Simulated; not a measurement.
# InS: maximally localised Wannier functions, part 2 of 4

Aim: build maximally localised Wannier functions for InS from several sets of trial orbitals, and check spreads and centres, and how well the models interpolate the bands. Plan: PBE, anion s p, 4×2×4; PBE, anion s p, 6×2×6; PBE, anion p, 4×2×4; PBE, all s p, disentangled, 4×2×4; r2SCAN, anion s p, 4×2×4; r2SCAN, anion p, 4×2×4 (level, trial orbitals, Wannier mesh).

Plane waves, PAW; no spin-orbit coupling unless a run is so named. The steps go on from the part before.

**3. PBE, anion s p, 6×2×6**

Contents of input.yaml:

```yaml
crystal:
  lattice:
    - [4.69768125, 0.0, 0.0]
    - [0.0, 10.6714533214, 0.0]
    - [0.0, 0.0, 3.9643787862]
  atoms:
    - { symbol: In, position: [0.1236337435, 0.1193726579, 0.0] }
    - { symbol: In, position: [0.8763662565, 0.8806273421, 0.0] }
    - { symbol: In, position: [0.6236337435, 0.3806273421, 0.5] }
    - { symbol: In, position: [0.3763662565, 0.6193726579, 0.5] }
    - { symbol: S, position: [0.9580416122, 0.3444854217, 0.0] }
    - { symbol: S, position: [0.0419583878, 0.6555145783, 0.0] }
    - { symbol: S, position: [0.4580416122, 0.1555145783, 0.5] }
    - { symbol: S, position: [0.5419583878, 0.8444854217, 0.5] }
kpoints:
  mp_grid: { grid: [4, 2, 6] }
  band_path:
    path:
      - [[0.0, 0.0, 0.0], [0.5, 2.700926646797e-33, 1.820868273779e-33], [0.5, 0.5, 1.795433426558e-33], [-5.115222123115e-51, 0.5, -2.543484722098e-35], [0.0, 0.0, 0.0], [-2.611257166807e-49, 3.579722762597e-51, 0.5], [0.5, 2.700926646797e-33, 0.5], [0.5, 0.5, 0.5], [-2.611257166807e-49, 0.5, 0.5], [-2.611257166807e-49, 3.579722762597e-51, 0.5]]
      - [[0.5, 2.700926646797e-33, 1.820868273779e-33], [0.5, 2.700926646797e-33, 0.5]]
      - [[-5.115222123115e-51, 0.5, -2.543484722098e-35], [-2.611257166807e-49, 0.5, 0.5]]
      - [[0.5, 0.5, 1.795433426558e-33], [0.5, 0.5, 0.5]]
    npoints: 10
hamiltonian:
  xc: pbe
scf:
  occupations: { method: fixed }
  n_extra_bands: 6
output:
  forces: false
  stress: false
  eigenvalues: true
  wannier:
    kmesh: [6, 2, 6]
    projections: [{ species: S, l: s, shell: 3 }, { species: S, l: p, shell: 3 }]
    minimise: true
    write_hr: true
    conv_tol: 1.0e-08
    max_iter: 3000
```

Run with:

```bash
$ dft run input.yaml --threads 4 --pin off --max-ram 5529MiB --backend cpu --events-out ev --progress --plain --runs-dir out
```

The program printed:

```text
Warning: RAYON_NUM_THREADS=4 ignored (pool sized by the plan → 4); use --threads N
scf.n_extra_bands = 6 over 38 filled bands (N_el = 76.0): the run solves 44 bands
Engine: dft, aarch64-unknown-linux-gnu
Pseudopotentials: kind: paw
Pseudopotential: In, paw, valence charge 13, recommended cutoff 420 eV (normal), In.paw
Pseudopotential: S, paw, valence charge 6, recommended cutoff 420 eV (normal), S.paw
Functional definition: PBE
  parameter kappa = 0.804
  parameter beta = 0.06672455060314922
  exchange = pbe_x(kappa = kappa, mu = beta*pi^2/3)
  correlation = pbe_c(beta = beta)
Crystal: 8 atoms, lattice volume = 198.739 Å³
Basis set: ecut = 420 eV, 3925 PW (Γ)
Bands: 44, of which v1, the nominal top of the filled ones, is band 38 counted from 1 (37 counted from 0)
Symmetry: 8 space group operations
Space group: Pnnm (ITA 58), of the structure as read, at distance tolerance 5.8e-5 Å
k-points: 24 of 48
Non-local potential: In, projectors of the file, l = 0: 2, l = 1: 2, l = 2: 2, l = 3: 2
Non-local potential: S, projectors of the file, l = 0: 2, l = 1: 2, l = 2: 2
PAW form: soft (Blöchl's): semilocal exchange-correlation on the pseudo side does not see the compensation charge
PAW one-centre angular grid: In, 590 points (default); XC on 64 Gauss nodes
PAW one-centre angular grid: S, 110 points (default); XC on 64 Gauss nodes
Initial density: superposition of atomic densities (neutral atoms: chi_scale 0, normalization atom), corrected by the library's trained network
Initial wavefunctions: pseudopotential atomic-orbital guess
Functional: x = pbe(κ = 0.804, μ = 0.2195149727645171), c = pbe(β = 0.06672455060314922)
SCF iter   1: F=—  HF=-26003.701264 eV  |F-HF|=—  |Δ(HF+E_count)|=         —  Δρ=1.78e-3  dr2=1.30e-2  ethr=1.77e-3  ⟨swp⟩=5.0  Hψ=3631  notcnv=0  defer=85
preconditioner: auto → Resta (q_TF=auto, 2.324 Å⁻¹)  ε∞=4.2  [insulator: Δε(μ)=1.742 eV  Ē_g=12.932 eV  n_scr=42 (ndim 8)  ℏωp=23.0 eV  f_vac=0.000  ε∞_Penn≈4.2]
SCF iter   2: F=—  HF=-26003.699700 eV  |F-HF|=—  |Δ(HF+E_count)|=   1.56e-3  Δρ=7.30e-4  dr2=1.49e-3  ethr=1.70e-5  ⟨swp⟩=3.2  Hψ=2154  notcnv=0  defer=96
SCF iter   3: F=—  HF=-26003.699934 eV  |F-HF|=—  |Δ(HF+E_count)|=   2.34e-4  Δρ=2.58e-4  dr2=1.54e-4  ethr=1.96e-6  ⟨swp⟩=2.1  Hψ=1450  notcnv=0  defer=96
SCF iter   4: F=—  HF=-26003.700041 eV  |F-HF|=—  |Δ(HF+E_count)|=   1.07e-4  Δρ=5.68e-5  dr2=9.05e-6  ethr=2.03e-7  ⟨swp⟩=2.0  Hψ=1390  notcnv=0  defer=94
SCF iter   5: F=—  HF=-26003.700043 eV  |F-HF|=—  |Δ(HF+E_count)|=   1.77e-6  Δρ=2.05e-5  dr2=8.38e-7  ethr=1.19e-8  ⟨swp⟩=2.0  Hψ=1920  notcnv=0  defer=59
SCF iter   6: F=-26003.700044 eV  HF=-26003.700044 eV  |F-HF|=4.27e-8  |Δ(HF+E_count)|=   9.26e-7  Δρ=4.30e-6  dr2=4.51e-8  ethr=1.32e-10  ⟨swp⟩=10.0  Hψ=4081  notcnv=0
SCF 1 converged in 6 iterations: F = -26003.700044 eV  dr2 = 4.51e-8
NSCF: frozen V_eff on 124 k-points
NSCF: frozen V_eff on 34 k-points
the Wannier pass solved 34 of the 72 points of its mesh, and has the states at the others by symmetry: states obtained by the crystal's operations at points that were solved too leave a residual of 1.93e-13 eV (read by the count's bands and the next), within 1.67e-5 eV
SCF converged after 6 iterations
Free energy (F): -26003.700044 eV
Harris-Foulkes:  -26003.700044 eV  (|F-HF|=4.27e-8)
Internal energy: -26003.700044 eV  (E = F + TS)
E sigma→0 (E₀):  -26003.700044 eV
Fermi energy:    6.545241 eV
--- Per-component energies (eV) ---
  E_band       = -218.774982
  E_kinetic    = 1397.454071
  E_local      = -5626.084992  (includes V_loc(G=0)·N_el)
  E_nonlocal   = 1584.667582
  E_hartree    = 2203.373780
  E_xc         = -1248.080505
  E_vxc        = -744.925672  (∫ρ·V_xc dr)
  E_paw        = -19023.251095  (= ΣΔE_a)
  E_vpaw       = -1236.637237  (= ΣTr[D̂ρ^β])
  E_aug_tail   = 0.000111  (compensation charges beyond the density's cutoff)
  E_ewald      = -5291.778995
  E_smearing   = -0.000000  (= −TS)
  E_closure    = 0.000000  (closes the sum)
  Σ components = -26003.700044   (vs F -26003.700044, Δ=0.00e0)
--- Band table (eV; the first three rows and the last of 24) ---
  k-point 0: bands = ["-7.6431", "-7.6306", "-7.4548", "-7.3487", "-7.2986", "-7.2809", "-7.2697", "-7.2293", "-7.2190", "-7.2150", "-7.2003", "-7.1955", "-7.1539", "-7.1525", "-7.1500", "-7.0676", "-7.0358", "-6.9928", "-6.9391", "-6.9015", "-6.2902", "-5.9707", "-4.7150", "-4.2631", "0.9221", "2.0916", "2.6652", "3.2203", "3.9727", "4.0953", "4.2096", "4.5801", "4.8438", "4.8578", "5.3588", "5.7686", "5.8517", "6.3155", "8.3038", "9.4933", "10.0681", "10.5054", "10.7269", "11.0739"]
  k-point 1: bands = ["-7.6344", "-7.6210", "-7.4459", "-7.3733", "-7.3641", "-7.3321", "-7.2767", "-7.2601", "-7.2342", "-7.2046", "-7.1810", "-7.1673", "-7.1655", "-7.1632", "-7.1315", "-7.0627", "-7.0410", "-7.0230", "-6.9271", "-6.8855", "-6.0508", "-5.7487", "-4.6570", "-4.2402", "0.7682", "1.9506", "2.5823", "2.9596", "3.7764", "3.9592", "4.1635", "4.2160", "4.6279", "5.1232", "5.2908", "5.6885", "5.9126", "6.1631", "8.8061", "9.5551", "10.4189", "10.6728", "10.9188", "11.0928"]
  k-point 2: bands = ["-7.6186", "-7.5956", "-7.5024", "-7.4537", "-7.4304", "-7.4051", "-7.2808", "-7.2629", "-7.2265", "-7.1922", "-7.1778", "-7.1767", "-7.1482", "-7.1305", "-7.1036", "-7.0669", "-7.0522", "-7.0503", "-6.8988", "-6.8715", "-5.5002", "-5.2221", "-4.6269", "-4.2960", "0.4569", "1.4959", "1.6561", "2.6795", "3.4303", "3.9196", "4.1533", "4.6051", "4.6462", "5.2336", "5.4582", "5.6745", "5.7477", "5.9377", "9.0258", "9.5138", "9.6545", "10.2525", "10.3485", "11.1354"]
  k-point 23: bands = ["-7.6250", "-7.6250", "-7.6071", "-7.6071", "-7.4156", "-7.4156", "-7.2912", "-7.2912", "-7.1961", "-7.1961", "-7.1630", "-7.1630", "-7.1191", "-7.1191", "-7.0729", "-7.0729", "-7.0475", "-7.0475", "-6.8773", "-6.8773", "-4.6941", "-4.6941", "-4.4946", "-4.4946", "1.2464", "1.2464", "1.4087", "1.4087", "3.4419", "3.4419", "3.5837", "3.5837", "4.3795", "4.3795", "4.4922", "4.4922", "6.0369", "6.0369", "8.5602", "8.5602", "10.6741", "10.6741", "10.7035", "10.7035"]
Wannier search: line search 1 of at most 3000: gauge-dependent spread (as the search counts it) 8.6810415 Å², largest recent change 1.3e0 Å² and fall left 4.3e-2 Å² against conv_tol 1.0e-8 Å², 0 stops escaped
```

Run time: 15 s. Hardware: 4 threads of Arm Neoverse V2, shared host; peak memory 0.79 GiB.

wannier.win names the bands that the functions span: 21-24, combinations of 25-38 (counted from 1; 38 are filled). Combinations are drawn from entangled bands, so such a model needn't follow any one band.

The head of wannier.spreads.toml:

```toml
omega_i_ang2 = 31.13654711964375
omega_d_ang2 = 0.023739259950173876
omega_od_ang2 = 2.7254032560421386
omega_total_ang2 = 33.88568963563606
least_projectability = 0.6761960311698776
b_vectors_match_mmn = true
n_iter = 29
converged = true
rejected_fitted_steps = 0
```

The functions (centres in Å, on-site energies from the top of the filled bands):

```csv
n,x,y,z,spread (Å²),on-site (eV),nearest atoms,distance (Å)
1,4.847,3.878,0.000,2.159,-4.273,S5,0.40
2,-0.149,6.793,0.000,2.159,-4.273,S6,0.40
3,2.498,1.458,1.982,2.159,-4.273,S7,0.40
4,2.200,9.214,1.982,2.159,-4.273,S8,0.40
5,4.020,3.793,-0.596,2.092,-5.294,S5,0.77
6,4.020,3.793,0.596,2.092,-5.294,S5,0.77
7,4.630,2.875,0.000,2.128,-5.341,S5,0.81
8,0.678,6.878,0.596,2.092,-5.294,S6,0.77
9,0.678,6.878,-0.596,2.092,-5.294,S6,0.77
10,0.067,7.796,0.000,2.128,-5.341,S6,0.81
11,1.671,1.543,1.387,2.092,-5.294,S7,0.77
12,1.671,1.543,2.578,2.092,-5.294,S7,0.77
13,2.281,2.461,1.982,2.128,-5.341,S7,0.81
14,3.027,9.129,1.387,2.092,-5.294,S8,0.77
15,3.027,9.129,2.578,2.092,-5.294,S8,0.77
16,2.416,8.211,1.982,2.128,-5.341,S8,0.81
```

Along the path each interpolated band stays within 0.01, 0.00, 0.00, 0.00, 0.86, 0.86, 0.98, 0.98, 0.25, 0.25, 0.74, 0.74 and so on, 0.70 at most for the rest, eV of the nearest computed level, from the lowest band up.

**4. PBE, anion p, 4×2×4**

input.yaml: that of step 3 with these lines changed.

```diff
@@ -33,4 +33,4 @@
   wannier:
-    kmesh: [6, 2, 6]
-    projections: [{ species: S, l: s, shell: 3 }, { species: S, l: p, shell: 3 }]
+    kmesh: [4, 2, 4]
+    projections: [{ species: S, l: p, shell: 3 }]
     minimise: true
```

Run with:

```bash
$ dft run input.yaml --threads 4 --pin off --max-ram 5529MiB --backend cpu --events-out ev --progress --plain --runs-dir out
```

The program printed:

```text
Warning: RAYON_NUM_THREADS=4 ignored (pool sized by the plan → 4); use --threads N
scf.n_extra_bands = 6 over 38 filled bands (N_el = 76.0): the run solves 44 bands
Engine: dft, aarch64-unknown-linux-gnu
Pseudopotentials: kind: paw
Pseudopotential: In, paw, valence charge 13, recommended cutoff 420 eV (normal), In.paw
Pseudopotential: S, paw, valence charge 6, recommended cutoff 420 eV (normal), S.paw
Functional definition: PBE
  parameter kappa = 0.804
  parameter beta = 0.06672455060314922
  exchange = pbe_x(kappa = kappa, mu = beta*pi^2/3)
  correlation = pbe_c(beta = beta)
Crystal: 8 atoms, lattice volume = 198.739 Å³
Basis set: ecut = 420 eV, 3925 PW (Γ)
Bands: 44, of which v1, the nominal top of the filled ones, is band 38 counted from 1 (37 counted from 0)
Symmetry: 8 space group operations
Space group: Pnnm (ITA 58), of the structure as read, at distance tolerance 5.8e-5 Å
k-points: 24 of 48
Non-local potential: In, projectors of the file, l = 0: 2, l = 1: 2, l = 2: 2, l = 3: 2
Non-local potential: S, projectors of the file, l = 0: 2, l = 1: 2, l = 2: 2
PAW form: soft (Blöchl's): semilocal exchange-correlation on the pseudo side does not see the compensation charge
PAW one-centre angular grid: In, 590 points (default); XC on 64 Gauss nodes
PAW one-centre angular grid: S, 110 points (default); XC on 64 Gauss nodes
Initial density: superposition of atomic densities (neutral atoms: chi_scale 0, normalization atom), corrected by the library's trained network
Initial wavefunctions: pseudopotential atomic-orbital guess
Functional: x = pbe(κ = 0.804, μ = 0.2195149727645171), c = pbe(β = 0.06672455060314922)
SCF iter   1: F=—  HF=-26003.701264 eV  |F-HF|=—  |Δ(HF+E_count)|=         —  Δρ=1.78e-3  dr2=1.30e-2  ethr=1.77e-3  ⟨swp⟩=5.0  Hψ=3631  notcnv=0  defer=85
preconditioner: auto → Resta (q_TF=auto, 2.324 Å⁻¹)  ε∞=4.2  [insulator: Δε(μ)=1.742 eV  Ē_g=12.932 eV  n_scr=42 (ndim 8)  ℏωp=23.0 eV  f_vac=0.000  ε∞_Penn≈4.2]
SCF iter   2: F=—  HF=-26003.699700 eV  |F-HF|=—  |Δ(HF+E_count)|=   1.56e-3  Δρ=7.30e-4  dr2=1.49e-3  ethr=1.70e-5  ⟨swp⟩=3.2  Hψ=2154  notcnv=0  defer=96
SCF iter   3: F=—  HF=-26003.699934 eV  |F-HF|=—  |Δ(HF+E_count)|=   2.34e-4  Δρ=2.58e-4  dr2=1.54e-4  ethr=1.96e-6  ⟨swp⟩=2.1  Hψ=1450  notcnv=0  defer=96
SCF iter   4: F=—  HF=-26003.700041 eV  |F-HF|=—  |Δ(HF+E_count)|=   1.07e-4  Δρ=5.68e-5  dr2=9.05e-6  ethr=2.03e-7  ⟨swp⟩=2.0  Hψ=1390  notcnv=0  defer=94
SCF iter   5: F=—  HF=-26003.700043 eV  |F-HF|=—  |Δ(HF+E_count)|=   1.77e-6  Δρ=2.05e-5  dr2=8.38e-7  ethr=1.19e-8  ⟨swp⟩=2.0  Hψ=1920  notcnv=0  defer=59
SCF iter   6: F=-26003.700044 eV  HF=-26003.700044 eV  |F-HF|=4.27e-8  |Δ(HF+E_count)|=   9.26e-7  Δρ=4.30e-6  dr2=4.51e-8  ethr=1.32e-10  ⟨swp⟩=10.0  Hψ=4081  notcnv=0
SCF 1 converged in 6 iterations: F = -26003.700044 eV  dr2 = 4.51e-8
NSCF: frozen V_eff on 124 k-points
NSCF: frozen V_eff on 20 k-points
the Wannier pass solved 20 of the 32 points of its mesh, and has the states at the others by symmetry: states obtained by the crystal's operations at points that were solved too leave a residual of 2.05e-13 eV (read by the count's bands and the next), within 1.67e-5 eV
SCF converged after 6 iterations
Free energy (F): -26003.700044 eV
Harris-Foulkes:  -26003.700044 eV  (|F-HF|=4.27e-8)
Internal energy: -26003.700044 eV  (E = F + TS)
E sigma→0 (E₀):  -26003.700044 eV
Fermi energy:    6.545241 eV
--- Per-component energies (eV) ---
  E_band       = -218.774982
  E_kinetic    = 1397.454071
  E_local      = -5626.084992  (includes V_loc(G=0)·N_el)
  E_nonlocal   = 1584.667582
  E_hartree    = 2203.373780
  E_xc         = -1248.080505
  E_vxc        = -744.925672  (∫ρ·V_xc dr)
  E_paw        = -19023.251095  (= ΣΔE_a)
  E_vpaw       = -1236.637237  (= ΣTr[D̂ρ^β])
  E_aug_tail   = 0.000111  (compensation charges beyond the density's cutoff)
  E_ewald      = -5291.778995
  E_smearing   = -0.000000  (= −TS)
  E_closure    = 0.000000  (closes the sum)
  Σ components = -26003.700044   (vs F -26003.700044, Δ=0.00e0)
--- Band table (eV; the first three rows and the last of 24) ---
  k-point 0: bands = ["-7.6431", "-7.6306", "-7.4548", "-7.3487", "-7.2986", "-7.2809", "-7.2697", "-7.2293", "-7.2190", "-7.2150", "-7.2003", "-7.1955", "-7.1539", "-7.1525", "-7.1500", "-7.0676", "-7.0358", "-6.9928", "-6.9391", "-6.9015", "-6.2902", "-5.9707", "-4.7150", "-4.2631", "0.9221", "2.0916", "2.6652", "3.2203", "3.9727", "4.0953", "4.2096", "4.5801", "4.8438", "4.8578", "5.3588", "5.7686", "5.8517", "6.3155", "8.3038", "9.4933", "10.0681", "10.5054", "10.7269", "11.0739"]
  k-point 1: bands = ["-7.6344", "-7.6210", "-7.4459", "-7.3733", "-7.3641", "-7.3321", "-7.2767", "-7.2601", "-7.2342", "-7.2046", "-7.1810", "-7.1673", "-7.1655", "-7.1632", "-7.1315", "-7.0627", "-7.0410", "-7.0230", "-6.9271", "-6.8855", "-6.0508", "-5.7487", "-4.6570", "-4.2402", "0.7682", "1.9506", "2.5823", "2.9596", "3.7764", "3.9592", "4.1635", "4.2160", "4.6279", "5.1232", "5.2908", "5.6885", "5.9126", "6.1631", "8.8061", "9.5551", "10.4189", "10.6728", "10.9188", "11.0928"]
  k-point 2: bands = ["-7.6186", "-7.5956", "-7.5024", "-7.4537", "-7.4304", "-7.4051", "-7.2808", "-7.2629", "-7.2265", "-7.1922", "-7.1778", "-7.1767", "-7.1482", "-7.1305", "-7.1036", "-7.0669", "-7.0522", "-7.0503", "-6.8988", "-6.8715", "-5.5002", "-5.2221", "-4.6269", "-4.2960", "0.4569", "1.4959", "1.6561", "2.6795", "3.4303", "3.9196", "4.1533", "4.6051", "4.6462", "5.2336", "5.4582", "5.6745", "5.7477", "5.9377", "9.0258", "9.5138", "9.6545", "10.2525", "10.3485", "11.1354"]
  k-point 23: bands = ["-7.6250", "-7.6250", "-7.6071", "-7.6071", "-7.4156", "-7.4156", "-7.2912", "-7.2912", "-7.1961", "-7.1961", "-7.1630", "-7.1630", "-7.1191", "-7.1191", "-7.0729", "-7.0729", "-7.0475", "-7.0475", "-6.8773", "-6.8773", "-4.6941", "-4.6941", "-4.4946", "-4.4946", "1.2464", "1.2464", "1.4087", "1.4087", "3.4419", "3.4419", "3.5837", "3.5837", "4.3795", "4.3795", "4.4922", "4.4922", "6.0369", "6.0369", "8.5602", "8.5602", "10.6741", "10.6741", "10.7035", "10.7035"]
Wannier search: line search 1 of at most 3000: gauge-dependent spread (as the search counts it) 0.9294382 Å², largest recent change 2.1e-1 Å² and fall left 2.6e-4 Å² against conv_tol 1.0e-8 Å², 0 stops escaped
```

Wall time 12 s (4 threads of Arm Neoverse V2, shared host); peak memory 0.79 GiB.

wannier.win, as written (k points left out):

```
! dft wannier90 interface
! projections by site (counted from 0) and shell: 4 3P, 5 3P, 6 3P, 7 3P
! states of the run's bands (counted from 1): combinations of 25-38
! their least projectability: 0.6729
num_bands = 12
num_wann  = 12
num_iter  = 2000
conv_tol = 1e-8
conv_window = 5
guiding_centres = true
write_hr = true

begin unit_cell_cart
Ang
  4.69768125  0.0  0.0
  0.0  10.6714533214  0.0
  0.0  0.0  3.9643787862
end unit_cell_cart

begin atoms_frac
In  0.1236337435  0.1193726579  0.0
In  0.8763662565  0.8806273421  0.0
In  0.6236337435  0.3806273421  0.5
In  0.3763662565  0.6193726579  0.5
S  0.9580416122  0.3444854217  0.0
S  0.0419583878  0.6555145783  0.0
S  0.4580416122  0.1555145783  0.5
S  0.5419583878  0.8444854217  0.5
end atoms_frac

mp_grid = 4 2 4
```

wannier.win names the bands that the functions span: combinations of 25-38 (counted from 1; 38 are filled). Combinations are drawn from entangled bands, so such a model needn't follow any one band.

The head of wannier.spreads.toml:

```toml
omega_i_ang2 = 30.33623314387623
omega_d_ang2 = 0.04021161644822862
omega_od_ang2 = 0.8110117642760117
omega_total_ang2 = 31.187456524600467
least_projectability = 0.6728895672767888
b_vectors_match_mmn = true
n_iter = 28
converged = true
rejected_fitted_steps = 0
```

The functions (centres in Å, on-site energies from the top of the filled bands):

```csv
n,x,y,z,spread (Å²),on-site (eV),nearest atoms,distance (Å)
1,4.317,3.703,-0.188,2.557,-2.823,S5,0.26
2,4.317,3.703,0.188,2.557,-2.823,S5,0.26
3,4.553,3.373,0.000,2.683,-2.774,S5,0.31
4,0.381,6.969,0.188,2.557,-2.823,S6,0.26
5,0.381,6.969,-0.188,2.557,-2.823,S6,0.26
6,0.145,7.298,0.000,2.683,-2.774,S6,0.31
7,1.968,1.633,2.170,2.557,-2.823,S7,0.26
8,1.968,1.633,1.794,2.557,-2.823,S7,0.26
9,2.204,1.963,1.982,2.683,-2.774,S7,0.31
10,2.729,9.038,1.794,2.557,-2.823,S8,0.26
11,2.729,9.038,2.170,2.557,-2.823,S8,0.26
12,2.494,8.709,1.982,2.683,-2.774,S8,0.31
```

The largest hoppings ⟨m, 0|H|n, R⟩, one of each Hermitian pair (signs follow the phases of the functions):

| m | n | R | distance (Å) | t (eV) |
| --- | --- | --- | --- | --- |
| 12 | 5 | 0 0 1 | 3.27 | 0.656 |
| 4 | 12 | 0 0 0 | 3.27 | 0.656 |
| 3 | 8 | 1 0 0 | 3.27 | -0.656 |
| 9 | 1 | 0 0 1 | 3.27 | 0.656 |
| 11 | 6 | 1 0 1 | 3.27 | -0.656 |
| 2 | 9 | 0 0 0 | 3.27 | 0.656 |
| 3 | 7 | 1 0 -1 | 3.27 | 0.656 |
| 10 | 6 | 1 0 0 | 3.27 | 0.656 |

Interpolated bands at the corners of the path, eV from the top of the filled bands (the lowest 4 left out):

```csv
point,e5,e6,e7,e8,e9,e10,e11,e12
Γ,-2.62,-2.51,-2.13,-1.87,-1.86,-1.36,-0.95,-0.92
X,-2.37,-2.37,-1.67,-1.67,-1.49,-1.49,-0.72,-0.72
S,-1.82,-1.82,-1.66,-1.66,-1.50,-1.50,-0.96,-0.96
Y,-2.35,-2.35,-1.65,-1.65,-1.12,-1.12,-1.10,-1.10
Γ,-2.62,-2.51,-2.13,-1.87,-1.86,-1.36,-0.95,-0.92
Z,-2.75,-2.75,-2.25,-2.25,-1.75,-1.75,-1.06,-1.06
U,-2.92,-2.92,-2.78,-2.78,-2.14,-2.14,-1.98,-1.98
R,-3.13,-3.13,-2.39,-2.39,-2.22,-2.22,-1.50,-1.50
T,-2.49,-2.49,-2.37,-2.37,-1.75,-1.75,-1.10,-1.10
Z,-2.75,-2.75,-2.25,-2.25,-1.75,-1.75,-1.06,-1.06
X,-2.37,-2.37,-1.67,-1.67,-1.49,-1.49,-0.72,-0.72
U,-2.92,-2.92,-2.78,-2.78,-2.14,-2.14,-1.98,-1.98
Y,-2.35,-2.35,-1.65,-1.65,-1.12,-1.12,-1.10,-1.10
T,-2.49,-2.49,-2.37,-2.37,-1.75,-1.75,-1.10,-1.10
S,-1.82,-1.82,-1.66,-1.66,-1.50,-1.50,-0.96,-0.96
R,-3.13,-3.13,-2.39,-2.39,-2.22,-2.22,-1.50,-1.50
```

Along the path each interpolated band stays within 0.85, 0.85, 0.98, 0.98, 0.27, 0.27, 0.69, 0.69, 0.38, 0.38, 0.72, 0.72 eV of the nearest computed level, from the lowest band up.

[end of part 2 of 4]
